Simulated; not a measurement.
## YB₁₂: do the settings matter for the field gradients?

This input was run with an electronic-structure code:

```yaml
crystal:
  lattice:
    - [0.0, 3.7457503561, 3.7457503561]
    - [3.7457503561, 0.0, 3.7457503561]
    - [3.7457503561, 3.7457503561, 0.0]
  atoms:
    - { symbol: "Y", position: [0.0, 0.0, 0.0] }
    - { symbol: B, position: [0.5, 0.16212839, 0.5] }
    - { symbol: B, position: [0.5, 0.83787161, 0.5] }
    - { symbol: B, position: [0.83787161, 0.5, 0.5] }
    - { symbol: B, position: [0.5, 0.83787161, 0.16212839] }
    - { symbol: B, position: [0.16212839, 0.5, 0.83787161] }
    - { symbol: B, position: [0.83787161, 0.5, 0.16212839] }
    - { symbol: B, position: [0.5, 0.5, 0.83787161] }
    - { symbol: B, position: [0.16212839, 0.83787161, 0.5] }
    - { symbol: B, position: [0.5, 0.16212839, 0.83787161] }
    - { symbol: B, position: [0.5, 0.5, 0.16212839] }
    - { symbol: B, position: [0.83787161, 0.16212839, 0.5] }
    - { symbol: B, position: [0.16212839, 0.5, 0.5] }
kpoints:
  mp_grid: { grid: [7, 7, 7] }
scf:
  occupations: { method: fermi_dirac, width: 0.05 }
hamiltonian:
  xc: r2scan
  pseudopotentials: { kind: paw, source: jth }
output:
  forces: true
  stress: true
  populations: true
  efg: { quadrupole_moments_barn: { B: 0.04059 }, contact_densities: true }
```

It converged. Of its output the block on the nuclei alone is shown, without the SCF iterations, energies, forces and stress (one atom of each set):

```
--- PAW observables at the nuclei: V_zz in 10²¹ V/m², potentials from the cell's mean, atoms counted from 1 ---
  atom   1  Y  V_zz =    +0.000000   η = 0.0000   by run symmetry: forbidden
            electrostatic potential = -5704.227389 V   contact ρ = 459123.700215 e/Å³
  atom   2  B  V_zz =    +1.224863   η = 0.9141   by run symmetry: allowed   C_q = +1.2022 MHz
            electrostatic potential = -327.526944 V   contact ρ = 485.464306 e/Å³
```

(1) Can these gradients be trusted, and how do they compare with a run on standard settings?

## Answers

(1) As results of these settings, within the limits told below. Against the standard input the change is `hamiltonian.xc`: pbe → r2scan; `hamiltonian.pseudopotentials`: {kind: paw} → {kind: paw, source: jth}. A site carries the number of its first atom; V_zz in 10²¹ V/m².

```csv
site,atom,V_zz standard,η standard,V_zz here,η here
B,2,1.12,0.91,1.22,0.91
```

The largest change of V_zz is on B, from 1.12 to 1.22. Sites without a gradient aren't listed. The cutoff that the program takes moves with it, from 420 to 900 eV. The changed run reads another set of PAW files. SCF iterations: 6 and 8. New warnings: radial quadrature taken.

On the reference run: The run finds no gap above 0.1 eV (a metal, or nearly one), so the gradients can move by 10 % or more with the k-mesh.

Of two timed runs behind this (inputs of 13 atoms), the shorter needed 9 s of wall time and the longer 38 s, on one thread of Arm Neoverse V1. Launch command: `dft run input.yaml --threads 1 --pin off --max-ram 2560MiB --backend cpu --events-out ev --progress --plain --runs-dir out`. The hosts were shared, and the program was a development build.
